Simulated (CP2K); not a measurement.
Set up this calculation in CP2K 2026.2, as the native input.

* Task: band structure
* Functional: TB-mBJ
* Potentials or basis: POTENTIAL_UZH Zr GTH-PBE-q12, O GTH-PBE-q6; TZVP-MOLOPT-PBE-GTH basis
* Density cutoff: 11565 eV
* k mesh: 5 × 5 × 5
* Occupations: fermi-dirac, width 0.05 eV
* Spin: no spin polarisation
* SCF solver: diagonalisation with k points
* Quickstep method: GPW
* EPS_DEFAULT: 1.0E-9
* EPS_SCF: 1.0E-6
* MAX_SCF: 100
* SCF_GUESS: ATOMIC
* k points reduced by the point group: yes
* Mesh centred on Gamma: yes
* CHOLESKY: OFF
* EPS_EIGVAL: 1.0E-7
* MIXING METHOD: BROYDEN_MIXING
* MIXING ALPHA: 0.4
* NBUFFER: 8
* NGRIDS: 4
* Basis sets: Zr TZVP-MOLOPT-PBE-GTH-q12, O TZVP-MOLOPT-PBE-GTH-q6
* Potentials: Zr GTH-PBE-q12 of POTENTIAL_UZH, O GTH-PBE-q6 of POTENTIAL_UZH
* ADDED_MOS: [42]
* Points a segment of the path (NPOINTS): 6
* Bands added on the path: 4
* MPI ranks: 8
* REL_CUTOFF (Ry): 60 Ry
* MIXING BETA (1/bohr): 1.5 1/bohr
* CUTOFF of the grids: 850 Ry

The system is ZrO2.

```
Zr O
1.0
     5.26000    0.00000    0.00000
     0.00000    5.06800    0.00000
     0.00000    0.00000    5.07700
Zr O
4 8
Direct
  0.53000 0.73300 0.25000
  0.47000 0.26700 0.75000
  0.03000 0.26700 0.25000
  0.97000 0.73300 0.75000
  0.72900 0.46300 0.50000
  0.27100 0.53700 0.00000
  0.22900 0.53700 0.50000
  0.77100 0.46300 0.00000
  0.86100 0.93200 0.39400
  0.13900 0.06800 0.89400
  0.36100 0.06800 0.39400
  0.63900 0.93200 0.89400
```

Measurements of this composition are mostly on another form, of space group No. 14.

These files were run (other wordings do the same):

zro2_bands.inp

```
&GLOBAL
  PROJECT zro2_bands
  RUN_TYPE ENERGY
  PRINT_LEVEL LOW
&END GLOBAL
&FORCE_EVAL
  METHOD QS
  &DFT
    BASIS_SET_FILE_NAME BASIS_MOLOPT_UZH
    POTENTIAL_FILE_NAME POTENTIAL_UZH
    &MGRID
      CUTOFF 850
      REL_CUTOFF 60
      NGRIDS 4
    &END MGRID
    &QS
      METHOD GPW
      EPS_DEFAULT 1.0E-9
    &END QS
    &KPOINTS
      SCHEME MONKHORST-PACK 5 5 5
      GAMMA_CENTERED T
      SYMMETRY T
      SYMMETRY_BACKEND SPGLIB
    &END KPOINTS
    &SCF
      SCF_GUESS ATOMIC
      EPS_SCF 1.0E-6
      MAX_SCF 100
      ADDED_MOS 42
      CHOLESKY OFF
      EPS_EIGVAL 1.0E-7
      &DIAGONALIZATION ON
        ALGORITHM STANDARD
      &END DIAGONALIZATION
      &MIXING ON
        METHOD BROYDEN_MIXING
        ALPHA 0.4
        BETA 1.5
        NBUFFER 8
      &END MIXING
      &SMEAR ON
        METHOD FERMI_DIRAC
        ELECTRONIC_TEMPERATURE 580.23
      &END SMEAR
    &END SCF
    &XC
      &XC_FUNCTIONAL
        &MGGA_X_TB09
        &END MGGA_X_TB09
        &LDA_C_PW
        &END LDA_C_PW
      &END XC_FUNCTIONAL
    &END XC
    &PRINT
      &KPOINTS ON
      &END KPOINTS
      &MULLIKEN ON
      &END MULLIKEN
      &MO ON
        ENERGIES T
        OCCUPATION_NUMBERS T
        &EACH
          QS_SCF 0
        &END EACH
        ADD_LAST NUMERIC
      &END MO
      &LOWDIN ON
      &END LOWDIN
      &HIRSHFELD ON
        SHAPE_FUNCTION DENSITY
      &END HIRSHFELD
      &BAND_STRUCTURE
        FILE_NAME bands.bs
        ADDED_MOS 4
        &KPOINT_SET
          UNITS B_VECTOR
          NPOINTS 6
          SPECIAL_POINT GAMMA 0.00000000 0.00000000 0.00000000
          SPECIAL_POINT X 0.00000000 0.50000000 0.00000000
          SPECIAL_POINT S 0.00000000 0.50000000 0.50000000
          SPECIAL_POINT Y 0.00000000 0.00000000 0.50000000
          SPECIAL_POINT GAMMA 0.00000000 0.00000000 0.00000000
          SPECIAL_POINT Z 0.50000000 0.00000000 0.00000000
          SPECIAL_POINT U 0.50000000 0.50000000 0.00000000
          SPECIAL_POINT R 0.50000000 0.50000000 0.50000000
          SPECIAL_POINT T 0.50000000 0.00000000 0.50000000
          SPECIAL_POINT Z 0.50000000 0.00000000 0.00000000
        &END KPOINT_SET
        &KPOINT_SET
          UNITS B_VECTOR
          NPOINTS 6
          SPECIAL_POINT Y 0.00000000 0.00000000 0.50000000
          SPECIAL_POINT T 0.50000000 0.00000000 0.50000000
        &END KPOINT_SET
        &KPOINT_SET
          UNITS B_VECTOR
          NPOINTS 6
          SPECIAL_POINT U 0.50000000 0.50000000 0.00000000
          SPECIAL_POINT X 0.00000000 0.50000000 0.00000000
        &END KPOINT_SET
        &KPOINT_SET
          UNITS B_VECTOR
          NPOINTS 6
          SPECIAL_POINT S 0.00000000 0.50000000 0.50000000
          SPECIAL_POINT R 0.50000000 0.50000000 0.50000000
        &END KPOINT_SET
      &END BAND_STRUCTURE
    &END PRINT
  &END DFT
  &SUBSYS
    &CELL
      ABC 5.2600000000 5.0680000000 5.0770000000
      ALPHA_BETA_GAMMA 90.0000000000 90.0000000000 90.0000000000
      PERIODIC XYZ
    &END CELL
    &COORD
      SCALED
      Zr  0.5300000000 0.7330000000 0.2500000000
      Zr  0.4700000000 0.2670000000 0.7500000000
      Zr  0.0300000000 0.2670000000 0.2500000000
      Zr  0.9700000000 0.7330000000 0.7500000000
      O   0.7290000000 0.4630000000 0.5000000000
      O   0.2710000000 0.5370000000 0.0000000000
      O   0.2290000000 0.5370000000 0.5000000000
      O   0.7710000000 0.4630000000 0.0000000000
      O   0.8610000000 0.9320000000 0.3940000000
      O   0.1390000000 0.0680000000 0.8940000000
      O   0.3610000000 0.0680000000 0.3940000000
      O   0.6390000000 0.9320000000 0.8940000000
    &END COORD
    &KIND Zr
      BASIS_SET TZVP-MOLOPT-PBE-GTH-q12
      POTENTIAL GTH-PBE-q12
    &END KIND
    &KIND O
      BASIS_SET TZVP-MOLOPT-PBE-GTH-q6
      POTENTIAL GTH-PBE-q6
    &END KIND
    &PRINT
      &ATOMIC_COORDINATES ON
      &END ATOMIC_COORDINATES
      &CELL ON
      &END CELL
    &END PRINT
  &END SUBSYS
  &PRINT
    &FORCES ON
    &END FORCES
  &END PRINT
&END FORCE_EVAL
```

Potentials or basis: POTENTIAL_UZH Zr GTH-PBE-q12, O GTH-PBE-q6; TZVP-MOLOPT-PBE-GTH basis.

Run with:

```console
$ OMP_NUM_THREADS=1 mpirun -n 8 cp2k.psmp -i zro2_bands.inp -o zro2_bands.out
```

Results of the run:

| Property | Result |
| --- | --- |
| Band gap on the k mesh | 4.13 eV, indirect (least direct gap 4.30 eV) |
| Band gap along the path | 4.09 eV, indirect (least direct gap 4.23 eV) |
| Mulliken charges | Zr +3.10; O -1.65, -1.45 e |
| Hirshfeld charges | Zr +0.62; O -0.30, -0.32 e |

Caveat: Mulliken charges move with the basis; this is a model potential without an energy functional, so only levels have meaning; the basis of atomic orbitals isn't converged, which shifts pressures, moduli and gaps.

It took 110 s on 8 MPI ranks on AMD EPYC 9R45 96-Core Processor (Zen 5) (shared host).
